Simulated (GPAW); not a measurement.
Runs of GPAW 26.7.0 on NbB2. The structure is hexagonal, space group P6/mmm (No. 191). Conventional cell: a = 3.086 Å, b = 3.086 Å, c = 3.306 Å, α = 90.00°, β = 90.00°, γ = 120.00°. Around Nb (site symmetry 6/mmm) lie 12 B at 2.43 Å. Around B (site symmetry -6m2) lie 3 B at 1.78 Å. 

```csv
potentials or basis,data set,pressure (GPa)
"JTH PAW 2.0, LDA, pw","B jth, Nb jth",(a)
"PAW data sets generated in the run's folder for this functional, pw",-,-6.7
"the program's PAW data sets (release 1.2.1) made for this functional, pw",-,-6.7
"the program's PAW data sets (release 1.2.1) made for this functional, other valence, pw",Nb 5,-1.2
```

Alike in all rows: task band structure; level LDA; no spin polarisation; cell as given; k mesh 10 × 10 × 8; cutoff (eV) 800; smearing fermi-dirac 0.05 eV.

Question: Estimate the missing entries.

Answer: (a) -5.6.

Caveats: the program truncates these outside data sets (some runs).

The runs don't all hold the same shells in valence.

Cost: 4 timed runs behind this (LDA band structure; inputs of 3 atoms) took 75 to 88 s of wall time each, on one thread of Arm Neoverse V1. The hosts were shared with other jobs.
